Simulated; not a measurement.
# AlP (P6_3mc): reference runs, part 2 of 2

Earlier steps stand in the parts before.

## Step 10: Single point, PBE, 21.72 Å³/atom (volume scaled by 1.06)

The input, input.yaml:

```yaml
crystal:
  lattice:
    - [3.9392565908, 0.0, 0.0]
    - [-1.9696282954, 3.4114962797, 0.0]
    - [0.0, 0.0, 6.4658167484]
  atoms:
    - { symbol: P, position: [0.6666666667, 0.3333333333, 0.874931] }
    - { symbol: P, position: [0.3333333333, 0.6666666667, 0.374931] }
    - { symbol: Al, position: [0.6666666667, 0.3333333333, 0.500069] }
    - { symbol: Al, position: [0.3333333333, 0.6666666667, 6.9e-05] }
hamiltonian:
  xc: pbe
  pseudopotentials: { kind: paw }
kpoints:
  mp_grid: { grid: [8, 8, 4] }
scf:
  occupations: { method: fermi_dirac, width: 0.05 }
output:
  forces: true
  stress: true
  eigenvalues: true
  write_density: true
  write_potential: true
  elf: true
  volumetric_format: npy
```

Potentials or basis: built-in PAW.

On the command line:

```
> dft run input.yaml --threads 2 --pin off --max-ram 5120MiB --backend cpu --events-out ev --progress --plain --runs-dir out
```

Output:

```text
Warning: RAYON_NUM_THREADS=2 ignored (pool sized by the plan → 2); use --threads N
Engine: dft, x86_64-unknown-linux-gnu
Pseudopotentials: kind: paw
Pseudopotential: P, paw, valence charge 5, recommended cutoff 420 eV (normal), P.paw
Pseudopotential: Al, paw, valence charge 3, recommended cutoff 420 eV (normal), Al.paw
Functional definition: PBE
  parameter kappa = 0.804
  parameter beta = 0.06672455060314922
  exchange = pbe_x(kappa = kappa, mu = beta*pi^2/3)
  correlation = pbe_c(beta = beta)
Crystal: 4 atoms, lattice volume = 86.893 Å³
Basis set: ecut = 420 eV, 1737 PW (Γ), exchange–correlation on 54×54×90 points (8 copies of the dense FFT grid, shifted against one another)
Bands: 12, of which v1, the nominal top of the filled ones, is band 8 counted from 1 (7 counted from 0)
Symmetry: 12 space group operations
Space group: P63mc (ITA 186), of the structure as read, at distance tolerance 4.4e-5 Å
k-points: 30 of 256 (time reversal used)
Non-local potential: P, projectors of the file, l = 0: 2, l = 1: 2, l = 2: 2
Non-local potential: Al, projectors of the file, l = 0: 2, l = 1: 2, l = 2: 1
PAW form: soft (Blöchl's): semilocal exchange-correlation on the pseudo side does not see the compensation charge
PAW one-centre angular grid: P, 110 points (default); XC on 64 Gauss nodes
PAW one-centre angular grid: Al, 110 points (default); XC on 64 Gauss nodes
Initial density: superposition of atomic densities (neutral atoms: chi_scale 0, normalization atom), corrected by the library's trained network
Initial wavefunctions: pseudopotential atomic-orbital guess
Functional: x = pbe(κ = 0.804, μ = 0.2195149727645171), c = pbe(β = 0.06672455060314922)
SCF iter   1: F=—  HF=-2588.839986 eV  |F-HF|=—  |Δ(HF+E_count)|=         —  Δρ=1.24e-3  dr2=2.20e-3  ethr=1.77e-3  ⟨swp⟩=7.2  Hψ=2877  notcnv=0
preconditioner: auto → none  [insulator: Δε(μ)=1.978 eV  Ē_g=8.228 eV  σ=0.050 eV  W_gap=1.00  n_scr=10 (ndim 8)  ℏωp=15.9 eV  f_vac=0.000  D(μ)=0.00/eV (n_scr^D=0)  ε∞_Penn≈4.7]
SCF iter   2: F=—  HF=-2588.839504 eV  |F-HF|=—  |Δ(HF+E_count)|=   4.81e-4  Δρ=3.98e-4  dr2=1.03e-4  ethr=1.37e-5  ⟨swp⟩=2.8  Hψ=895  notcnv=0
SCF iter   3: F=—  HF=-2588.839600 eV  |F-HF|=—  |Δ(HF+E_count)|=   9.54e-5  Δρ=1.82e-4  dr2=2.15e-5  ethr=6.46e-7  ⟨swp⟩=2.4  Hψ=584  notcnv=0
SCF iter   4: F=—  HF=-2588.839573 eV  |F-HF|=—  |Δ(HF+E_count)|=   2.69e-5  Δρ=1.77e-5  dr2=1.92e-7  ethr=1.34e-7  ⟨swp⟩=2.4  Hψ=591  notcnv=0
iter 5 did not close the SCF: its close was put off for the readings that it lacked (scf_convergence_deferred on its scf_iter line)
SCF iter   5: F=-2588.839573 eV  HF=-2588.839573 eV  |F-HF|=1.49e-8  |Δ(HF+E_count)|=   3.31e-7  Δρ=4.54e-6  dr2=1.25e-8  ethr=1.20e-9  ⟨swp⟩=2.1  Hψ=604  notcnv=0
SCF iter   6: F=-2588.839573 eV  HF=-2588.839573 eV  |F-HF|=3.72e-10  |Δ(HF+E_count)|=   1.80e-8  Δρ=5.72e-7  dr2=1.97e-10  ethr=7.81e-11  ⟨swp⟩=7.9  Hψ=2823  notcnv=0
SCF 1 converged in 6 iterations: F = -2588.839573 eV  dr2 = 1.97e-10
SCF converged after 6 iterations
Free energy (F): -2588.839573 eV
Harris-Foulkes:  -2588.839573 eV  (|F-HF|=3.72e-10)
Internal energy: -2588.839573 eV  (E = F + TS)
E sigma→0 (E₀):  -2588.839573 eV
Fermi energy:    5.517221 eV
--- Per-component energies (eV) ---
  E_band       = 2.331918
  E_kinetic    = 183.860755
  E_local      = -175.258982  (includes V_loc(G=0)·N_el)
  E_nonlocal   = 88.184277
  E_hartree    = 53.006120
  E_xc         = -201.514001
  E_vxc        = -178.096503  (∫ρ·V_xc dr)
  E_paw        = -2073.391335  (= ΣΔE_a)
  E_vpaw       = -22.369858  (= ΣTr[D̂ρ^β])
  E_aug_tail   = 0.000001  (compensation charges beyond the density's cutoff)
  E_ewald      = -463.726408
  E_smearing   = -0.000000  (= −TS)
  E_closure    = -0.000000  (closes the sum)
  Σ components = -2588.839573   (vs F -2588.839573, Δ=0.00e0)
--- Forces (eV/Å), atoms counted from 1 ---
  atom   1  P     -0.00000000     0.00000000     0.00854302
  atom   2  P      0.00000000    -0.00000000     0.00854302
  atom   3  Al     0.00000000     0.00000000    -0.00854794
  atom   4  Al    -0.00000000    -0.00000000    -0.00854794
  max |Σ_I F_I| component: 9.83e-6 eV/Å
--- Stress (GPa, compression-positive) ---
       -2.992527       0.000000       0.000000
        0.000000      -2.992527      -0.000000
        0.000000      -0.000000      -3.000409
  P = ⅓ Tr σ = -2.9952 GPa (-29.952 kbar)
--- Band table (eV; the first three rows and the last of 30) ---
  k-point 0: bands = ["-6.7141", "-5.1892", "-0.8187", "3.6506", "3.6506", "4.4216", "4.5263", "4.5263", "6.7513", "7.3104", "8.7127", "8.7127"]
  k-point 1: bands = ["-6.5542", "-5.5155", "-0.1692", "3.2098", "3.7593", "3.7593", "4.3740", "4.3740", "6.9595", "8.0517", "8.8281", "8.8281"]
  k-point 2: bands = ["-6.1067", "-6.1067", "1.3588", "1.3588", "4.0454", "4.0454", "4.0454", "4.0454", "7.5360", "7.5360", "9.2271", "9.2271"]
  k-point 29: bands = ["-4.7494", "-4.7494", "-0.5438", "-0.5438", "1.4999", "1.4999", "3.3235", "3.3235", "7.5095", "7.5095", "9.3211", "9.3211"]
```

rho_z.tsv:

```text
# z_ang	rho[e/angstrom^3]
# format = dft-planar-average/11
# lattice	3.939256591	0.000000000	0.000000000
# lattice	-1.969628295	3.411496280	0.000000000
# lattice	0.000000000	0.000000000	6.465816748
# sites	4
# site	15	1.969628295	1.137165427	5.657143513
# site	15	0.000000000	2.274330853	2.424235139
# site	13	1.969628295	1.137165427	3.233354516
# site	13	0.000000000	2.274330853	0.000446141
0.000000	2.105951e-1
0.143685	1.709364e-1
0.287370	1.380102e-1
0.431054	1.144201e-1
0.574739	9.989783e-2
0.718424	9.229444e-2
[... 37 lines left out ...]
6.178447	2.825673e-1
6.322132	2.508078e-1
```

v_z.tsv:

```text
# z_ang	v_es[eV]	v_tot[eV]
# format = dft-planar-average/11
# xc	pbe
# density_cutoff_ev	1680
# datasets	P=:simpson_from_first_knot:soft	Al=:simpson_from_first_knot:soft
# lattice	3.939256591	0.000000000	0.000000000
# lattice	-1.969628295	3.411496280	0.000000000
# lattice	0.000000000	0.000000000	6.465816748
# sites	4
# site	15	1.969628295	1.137165427	5.657143513
# site	15	0.000000000	2.274330853	2.424235139
# site	13	1.969628295	1.137165427	3.233354516
# site	13	0.000000000	2.274330853	0.000446141
0.000000	8.996938e-1	-9.435009e0
0.143685	1.728198e0	-8.026595e0
0.287370	2.314738e0	-6.715837e0
0.431054	2.915293e0	-5.316442e0
0.574739	3.732333e0	-3.771930e0
0.718424	4.828611e0	-2.250568e0
[... 37 lines left out ...]
6.178447	-2.086361e0	-1.300645e1
6.322132	-4.092650e-1	-1.113358e1
```

Wall time 3.6 s (2 threads of Intel Xeon at 2.70GHz, shared host); peak memory 0.39 GiB.

What came out:

* Free energy: -2588.8396 eV
* Pressure: -3.0 GPa
* Largest force: 0.009 eV/Å
* Band gap on the k mesh: 1.99 eV, indirect (least direct gap 2.23 eV)

## Step 11: Equation of state, PBE

No new run: the results of the series are fitted here.

What came out:

```
Equilibrium volume                        : 20.88 Å³/atom
Bulk modulus at fixed shape and positions : 83 GPa
Pressure derivative of the bulk modulus   : 4.1
```

Energy against volume, from the lowest point:
| volume (Å³/atom) | energy (meV/atom) |
| --- | --- |
| 19.264 | 37.23 |
| 19.674 | 20.05 |
| 20.084 | 8.46 |
| 20.494 | 1.94 |
| 20.903 | 0.00 |
| 21.313 | 2.18 |
| 21.723 | 8.10 |

Caveat: the cell was scaled at fixed shape and fractional positions, which overstates the stiffness of a crystal with free parameters, most of all of layers and chains.

## Step 12: The runs side by side

```csv
task,cell,gap on the mesh (eV),pressure (GPa)
single point,as given,1.95,1.6
single point,"atoms moved at random, drawn with an rms of 0.05 Å",1.81,1.7
equation of state,as given,-,-
```

Alike in all rows: level PBE; potentials or basis built-in PAW; no spin polarisation; k mesh 8 × 8 × 4; cutoff (eV) 420; smearing fermi-dirac 0.05 eV.

Caveats: the cell was scaled at fixed shape and fractional positions, which overstates the stiffness of a crystal with free parameters, most of all of layers and chains (some runs).

Absolute energies hang on the potentials; compare differences alone.
